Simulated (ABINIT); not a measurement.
# InAs (F-43m) in ABINIT: a series of runs, part 2 of 2

ABINIT 10.8.3 (patched build). The steps go on from the part before.

### 3 Equation of state, BLYP

File run.abi:

```
# Datasets: one volume each
ndtset 7
getwfk -1
scalecart1 3*0.9795861087
scalecart2 3*0.9864848297
scalecart3 3*0.9932883884
scalecart4 3*1.0000000000
scalecart5 3*1.0066227096
scalecart6 3*1.0131594038
scalecart7 3*1.0196128224

# Pseudopotentials
pp_dirpath "./"
pseudos "In.GGA_PBE-JTH_sp.xml, As.GGA_PBE-JTH_sp.xml"

# Structure
acell 3*1.0
rprim
     0.0000000000     5.7031934441     5.7031934441
     5.7031934441     0.0000000000     5.7031934441
     5.7031934441     5.7031934441     0.0000000000
ntypat 2
znucl 49 33
natom 2
typat 1 2
xred
     0.0000000000     0.0000000000     0.0000000000
     0.7500000000     0.7500000000     0.7500000000

# Plane-wave basis
ecut 15.0
pawecutdg 30.0

# k points
kptopt 1
ngkpt 8 8 8
nshiftk 1
shiftk 0.0 0.0 0.0

# Exchange and correlation
ixc -106131

# Bands and occupations
nband 8
occopt 3
tsmear 0.05 eV

# SCF cycle
nstep 100
tolvrs 1.0e-9

# Output
iomode 3
prtwf 1
prtden 0
prteig 0
prtebands 0
enunit 2
```

Potentials or basis: JTH PAW PBE v2.0 sp.

Started as:

```bash
$ abinit run.abi > log 2>&1
```

run.abo:

```text
.Version 10.8.3 of ABINIT
 DATASET    1 : space group F-4 3 m (#216); Bravais cF (face-center cubic)
================================================================================
 Values of the parameters that define the memory need for DATASET  1.
     intxc =       0    ionmov =       0      iscf =      17    lmnmax =      13
     lnmax =       5     mgfft =      30  mpssoang =       3    mqgrid =    3001
     natom =       2  nloc_mem =       2    nspden =       1   nspinor =       1
    nsppol =       1      nsym =      24    n1xccc =       1    ntypat =       2
    occopt =       3   xclevel =       2
       mpw =         982          nfft =       27000          nkpt =          29
 PAW method is used; the additional fine FFT grid is defined by:
   mgfftf=        40    nfftf =     64000
================================================================================
================================================================================
[... 71 lines left out ...]
 DATASET    7 : space group F-4 3 m (#216); Bravais cF (face-center cubic)
================================================================================
 Values of the parameters that define the memory need for DATASET  7.
     intxc =       0    ionmov =       0      iscf =      17    lmnmax =      13
     lnmax =       5     mgfft =      30  mpssoang =       3    mqgrid =    3001
     natom =       2  nloc_mem =       2    nspden =       1   nspinor =       1
    nsppol =       1      nsym =      24    n1xccc =       1    ntypat =       2
    occopt =       3   xclevel =       2
       mpw =        1101          nfft =       27000          nkpt =          29
 PAW method is used; the additional fine FFT grid is defined by:
[... 1413 lines left out ...]
            acell      1.0000000000E+00  1.0000000000E+00  1.0000000000E+00 Bohr
           etotal1    -8.4682110759E+00
           etotal2    -8.4715740231E+00
           etotal3    -8.4744668189E+00
           etotal4    -8.4768920301E+00
           etotal5    -8.4789162787E+00
           etotal6    -8.4805813522E+00
           etotal7    -8.4819125047E+00
            fcart1    -4.5184521925E-29 -2.7110713155E-29  9.9405948234E-29
                       4.5184521925E-29  2.7110713155E-29 -9.9405948234E-29
            fcart2    -2.2434267955E-29  7.4780893183E-30  7.4780893183E-30
                       2.2434267955E-29 -7.4780893183E-30 -7.4780893183E-30
            fcart3    -7.4268679205E-30  7.4268679205E-30 -7.4268679205E-30
                       7.4268679205E-30 -7.4268679205E-30  7.4268679205E-30
            fcart4     3.7622810505E-29 -1.1065532501E-29 -1.5491745502E-29
                      -3.7622810505E-29  1.1065532501E-29  1.5491745502E-29
            fcart5     1.1725579560E-29  5.8627897799E-30 -2.3451159120E-29
                      -1.1725579560E-29 -5.8627897799E-30  2.3451159120E-29
[... 38 lines left out ...]
                       0.0000000000E+00  0.0000000000E+00  0.0000000000E+00
           xangst1     0.0000000000E+00  0.0000000000E+00  0.0000000000E+00
                       4.4345863111E+00  4.4345863111E+00  4.4345863111E+00
           xangst2     0.0000000000E+00  0.0000000000E+00  0.0000000000E+00
                       4.4658168210E+00  4.4658168210E+00  4.4658168210E+00
           xangst3     0.0000000000E+00  0.0000000000E+00  0.0000000000E+00
                       4.4966165312E+00  4.4966165312E+00  4.4966165312E+00
           xangst4     0.0000000000E+00  0.0000000000E+00  0.0000000000E+00
                       4.5269999969E+00  4.5269999969E+00  4.5269999969E+00
           xangst5     0.0000000000E+00  0.0000000000E+00  0.0000000000E+00
                       4.5569810033E+00  4.5569810033E+00  4.5569810033E+00
           xangst6     0.0000000000E+00  0.0000000000E+00  0.0000000000E+00
                       4.5865726179E+00  4.5865726179E+00  4.5865726179E+00
           xangst7     0.0000000000E+00  0.0000000000E+00  0.0000000000E+00
                       4.6157872439E+00  4.6157872439E+00  4.6157872439E+00
             xred      0.0000000000E+00  0.0000000000E+00  0.0000000000E+00
                       7.5000000000E-01  7.5000000000E-01  7.5000000000E-01
 Calculation completed.
```

Results:

* Equilibrium volume: 31.84 Å³/atom (rough: see the caveat)
* Bulk modulus: 43 GPa (rough)

Energy against volume, from the lowest point:
| volume (Å³/atom) | energy (meV/atom) |
| --- | --- |
| 25.840 | 186.42 |
| 26.389 | 140.66 |
| 26.939 | 101.30 |
| 27.489 | 68.31 |
| 28.039 | 40.77 |
| 28.588 | 18.11 |
| 29.138 | 0.00 |

Caveat: the cutoff is too short for stress, so the log's stress isn't used; pressures at fixed basis lie under the slope of the energies; the minimum lies near or beyond the end of the volumes run; the PAW data sets were made with another functional, which shifts forces and pressure a little; this set keeps more shells in the core, which shifts pressures and gaps; the atomic spheres overlap.

### 4 Against experiment

Step 2. A measured gap of InAs is 0.418 eV (direct; 4.2 K; a printed reference work, data compilation); the calculated 0.00 eV misses it by -0.42 eV. Spin-orbit coupling on As, In is left out. The value is that of HCTH407 on a finite k mesh, which can miss the band edges, without temperature or zero-point motion.
